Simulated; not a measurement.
A plane-wave DFT run (scalar-relativistic PAW potentials unless the input names others): input and command.

```yaml
crystal:
  lattice:
    - [5.4585411751, -2.835834276, 0.0]
    - [5.4585411751, 2.835834276, 0.0]
    - [0.0, 0.0, 5.6752264602]
  atoms:
    - { symbol: Co, position: [0.6166819575, 0.6166819575, 0.0] }
    - { symbol: Co, position: [0.1166819575, 0.1166819575, 0.5] }
    - { symbol: Co, position: [0.3833180425, 0.3833180425, 0.0] }
    - { symbol: Co, position: [0.8833180425, 0.8833180425, 0.5] }
    - { symbol: Ge, position: [0.6587301498, 0.3412698502, 0.6586361858] }
    - { symbol: Ge, position: [0.3412698502, 0.6587301498, 0.3413638142] }
    - { symbol: Ge, position: [0.8412698502, 0.1587301498, 0.1586361858] }
    - { symbol: Ge, position: [0.1587301498, 0.8412698502, 0.8413638142] }
    - { symbol: Ge, position: [0.001292724, 0.498707276, 0.75] }
    - { symbol: Ge, position: [0.498707276, 0.001292724, 0.25] }
    - { symbol: Ge, position: [0.998707276, 0.501292724, 0.25] }
    - { symbol: Ge, position: [0.501292724, 0.998707276, 0.75] }
basis:
  ecutwfc: 420
kpoints:
  mp_grid: { grid: [8, 8, 8] }
hamiltonian:
  xc: lda
scf:
  occupations: { method: gaussian, width: 0.1 }
output:
  forces: true
  eigenvalues: true
  stress: true
```

```bash
dft run input.yaml --threads 4 --pin off --max-ram 10240MiB --backend cpu --events-out ev --progress --plain --runs-dir out
```

Abridged log:
```
Basis set: ecut = 420 eV, 3445 PW (Γ)
Bands: 108, of which v1, the nominal top of the filled ones, is band 90 counted from 1 (89 counted from 0)
Symmetry: 8 space group operations
k-points: 105 of 512
SCF iter   1: F=—  HF=-53979.591124 eV  |F-HF|=—  |Δ(HF+E_count)|=         —  Δρ=1.01e-2  dr2=6.87e-2  ethr=1.77e-3  ⟨swp⟩=5.1  Hψ=37282  notcnv=0  defer=334
SCF iter   2: F=—  HF=-53979.576529 eV  |F-HF|=—  |Δ(HF+E_count)|=   1.46e-2  Δρ=4.48e-3  dr2=1.77e-2  ethr=3.81e-5  ⟨swp⟩=3.0  Hψ=21475  notcnv=0  defer=356
SCF iter   3: F=—  HF=-53979.572870 eV  |F-HF|=—  |Δ(HF+E_count)|=   3.66e-3  Δρ=1.40e-3  dr2=2.57e-3  ethr=9.83e-6  ⟨swp⟩=2.5  Hψ=19571  notcnv=0  defer=356
SCF iter   4: F=—  HF=-53979.572047 eV  |F-HF|=—  |Δ(HF+E_count)|=   8.23e-4  Δρ=4.37e-4  dr2=4.45e-4  ethr=1.43e-6  ⟨swp⟩=2.0  Hψ=15425  notcnv=0  defer=356
SCF iter   5: F=—  HF=-53979.571889 eV  |F-HF|=—  |Δ(HF+E_count)|=   1.58e-4  Δρ=1.49e-4  dr2=5.43e-5  ethr=2.47e-7  ⟨swp⟩=2.0  Hψ=17501  notcnv=0  defer=356
SCF iter   6: F=—  HF=-53979.571813 eV  |F-HF|=—  |Δ(HF+E_count)|=   7.51e-5  Δρ=3.59e-5  dr2=3.97e-6  ethr=3.02e-8  ⟨swp⟩=2.3  Hψ=15167  notcnv=0  defer=356
SCF iter   7: F=—  HF=-53979.571813 eV  |F-HF|=—  |Δ(HF+E_count)|=   3.47e-7  Δρ=1.84e-5  dr2=6.36e-7  ethr=2.21e-9  ⟨swp⟩=2.0  Hψ=13022  notcnv=0  defer=356
SCF iter   8: F=-53979.571813 eV  HF=-53979.571813 eV  |F-HF|=2.50e-8  |Δ(HF+E_count)|=   7.86e-8  Δρ=6.71e-6  dr2=4.80e-8  ethr=5.56e-11  ⟨swp⟩=8.0  Hψ=52980  notcnv=0
SCF 1 converged in 8 iterations: F = -53979.571813 eV  dr2 = 4.80e-8
SCF converged after 8 iterations
Free energy (F): -53979.571813 eV
Harris-Foulkes:  -53979.571813 eV  (|F-HF|=2.50e-8)
Internal energy: -53979.547148 eV  (E = F + TS)
E sigma→0 (E₀):  -53979.559480 eV
Entropy (-TS):   -0.024665 eV (-2.055 meV/atom)
Fermi energy:    13.771957 eV
--- Forces (eV/Å), atoms counted from 1 ---
  atom   1  Co    -0.08815835     0.00000000     0.00000000
  atom   2  Co    -0.08815835     0.00000000     0.00000000
  atom   3  Co     0.08815835     0.00000000     0.00000000
  atom   4  Co     0.08815835     0.00000000     0.00000000
  atom   5  Ge     0.00000000    -0.08821477     0.08706931
  atom   6  Ge     0.00000000     0.08821477    -0.08706931
  atom   7  Ge     0.00000000     0.08821477     0.08706931
  atom   8  Ge     0.00000000    -0.08821477    -0.08706931
  atom   9  Ge     0.00000000     0.00217283     0.00000000
  atom  10  Ge     0.00000000    -0.00217283     0.00000000
  atom  11  Ge     0.00000000    -0.00217283     0.00000000
  atom  12  Ge     0.00000000     0.00217283     0.00000000
--- Stress (GPa, compression-positive) ---
       -9.417282       0.000000       0.000000
        0.000000      -9.504025       0.000000
        0.000000       0.000000      -9.507822
  P = ⅓ Tr σ = -9.4764 GPa (-94.764 kbar)
```

Apart from outputs, empty bands and the relaxation, which only the reference makes, the input differs from a reference run on usual settings in hamiltonian.xc: "pbe" → "lda". The reference, at the same geometry, ended its own course with pressure 0.01 GPa, largest force 0.006 eV/Å, no gap on the mesh. This run converged in 8 SCF iterations with a total energy on another zero, pressure -9.48 GPa, largest force 0.124 eV/Å, no gap on the mesh.

Time: 20 s on 4 threads of Intel(R) Xeon(R) Platinum 8488C (Sapphire Rapids), with other jobs on the host, peak memory 1.7 GiB.